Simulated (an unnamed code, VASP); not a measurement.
# One calculation of BAs, two programs

INCAR

```
PREC = Accurate ; ENCUT = 520
EDIFF = 1E-6 ; ISMEAR = 0
SIGMA = 0.05 ; LREAL = False
LASPH = True ; NELM = 100
ALGO = Fast ; ISIF = 2
LWAVE = False ; LCHARG = False
GGA = CA ; NBANDS = 16
```

File KPOINTS:

```
regular mesh
0
Gamma
  9 9 6
```

File POSCAR:

```
BAs
1.0
    3.3909340058      0.0000000000      0.0000000000
   -1.6954670029      2.9366349916      0.0000000000
    0.0000000000      0.0000000000      5.6095460000
B As
2 2
Direct
    0.3844122044      0.7688244087      0.3211957362
    0.6666666667      0.3333333333      0.8746760000
    0.3333333333      0.6666666667      0.0003230000
    0.6666666667      0.3333333333      0.5003230000
```

Input for the unnamed code:

```yaml
crystal:
  lattice:
    - [3.3909340058, 0.0, 0.0]
    - [-1.6954670029, 2.9366349916, 0.0]
    - [0.0, 0.0, 5.609546]
  atoms:
    - { symbol: B, position: [0.3844122044, 0.7688244087, 0.3211957362] }
    - { symbol: B, position: [0.6666666667, 0.3333333333, 0.874676] }
    - { symbol: As, position: [0.3333333333, 0.6666666667, 0.000323] }
    - { symbol: As, position: [0.6666666667, 0.3333333333, 0.500323] }
basis:
  ecutwfc: 420
kpoints:
  mp_grid: { grid: [9, 9, 6] }
hamiltonian:
  xc: lda
scf:
  occupations: { method: gaussian, width: 0.05 }
output:
  forces: true
  stress: true
  eigenvalues: true
```

Alike in both runs: task single point; functional LDA; k mesh 9 × 9 × 6; occupations gaussian, width 0.05 eV; no spin polarisation.

```csv
,VASP,unnamed code
version,VASP 6.6.1,unnamed code
potentials or method,"VASP PAW LDA potentials, release 64 (B, As)","scalar-relativistic, plane waves, PAW"
plane-wave cutoff (eV),520,420
valence electrons in the cell,16,36
```

```tsv
	VASP	unnamed code	unnamed code less VASP
gap on the k mesh at the Fermi level (eV)	none	none	-
pressure (GPa)	-0.7	-1.6	-0.85
largest component of the traceless stress (GPa)	9.14	8.70	-0.436
rms of the force components (eV/Å)	2.342	2.302	-0.0397
```

Atom by atom the forces differ by 0.044 eV/Å (rms over components). A gap of «none» marks a metal or a gap that the smearing closes. The two sets of potentials don't hold the same shells in valence.

Caveats: forces of over 1 eV/Å show positions far from the minimum, so gaps and moduli don't describe the material at rest.

Time and hardware:

|  | unnamed code | VASP |
| --- | --- | --- |
| wall time | 18 s | not given |
| run on | 1 thread | 1 core |
| processor | not recorded | Intel Xeon 6975P-C (Granite Rapids) |
| launch command | `dft run input.yaml --threads 1 --pin off --max-ram 1228MiB --backend cpu --events-out ev --progress --plain --runs-dir out` | `mpirun -np 1 vasp_std > vasp.out` |

Each run was timed once on a shared host, so it is rough. A run may also have computed things that aren't shown. The unnamed code was a development build. These times show the scale of the cost.
